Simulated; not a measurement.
# From the elastic tensor of VRu at 3 GPa (stress–strain coefficients) to moduli and sound speeds

Method: DFT PBEsol, scalar-relativistic, plane waves, PAW. Cutoff 420 eV, 14×14×14 k-points (Γ-centred), Gaussian smearing of 0.20 eV. No spin polarisation.

It takes space group Pm-3m (No. 221, cubic). The conventional cell has a = 2.961 Å, b = 2.961 Å, c = 2.961 Å, α = 90.00°, β = 90.00°, γ = 90.00°. Around V (site symmetry m-3m) lie 8 Ru at 2.56 Å. Ru (site symmetry m-3m) has 8 V at 2.56 Å as nearest neighbours.

In a metal, frequencies and elastic constants depend on the k mesh and the smearing, soft modes and shear constants most.

Relaxed-ion constants (GPa, on the Cartesian axes of the calculation):
C11 = 374.5, C12 = 243.0, C13 = 243.0, C22 = 374.5, C23 = 243.0, C33 = 374.5, C44 = 112.9, C55 = 112.9, C66 = 112.9 GPa; the others vanish.

Density 9.725 g/cm³; 2 atoms in 25.96 Å³.

The values that follow are for a polycrystal of randomly turned grains, by Hill's mean where one number stands.

With S = C⁻¹: B_V = (C11+C22+C33+2(C12+C13+C23))/9, G_V = (C11+C22+C33−C12−C13−C23+3(C44+C55+C66))/15, 1/B_R = S11+S22+S33+2(S12+S13+S23), 15/G_R = 4(S11+S22+S33−S12−S13−S23)+3(S44+S55+S66); Hill is their mean. Then v_l = √((B+4G/3)/ρ), v_t = √(G/ρ), v_m = [(2/v_t³+1/v_l³)/3]^(−1/3) and Θ = (ħ/k_B)·v_m·(6π²n/V)^(1/3) for n atoms in the volume V; E = 9BG/(3B+G), ν = (3B−2G)/(2(3B+G)) and A^U = 5G_V/G_R + B_V/B_R − 6.

```
Bulk modulus, Voigt / Reuss / Hill          : 286.8 / 286.8 / 286.8 GPa
Shear modulus, Voigt / Reuss / Hill         : 94.0 / 87.7 / 90.9 GPa
Young's modulus                             : 247 GPa
Poisson ratio                               : 0.357
Pugh ratio B/G                              : 3.16
Universal anisotropy index                  : 0.36
Longitudinal and transverse sound speeds    : 6477 and 3057 m/s
Debye temperature from the mean sound speed : 436 K
```

Cost: 1 run of about 0.68 core-minutes, on Intel Xeon 6975P-C (Granite Rapids) (shared hosts).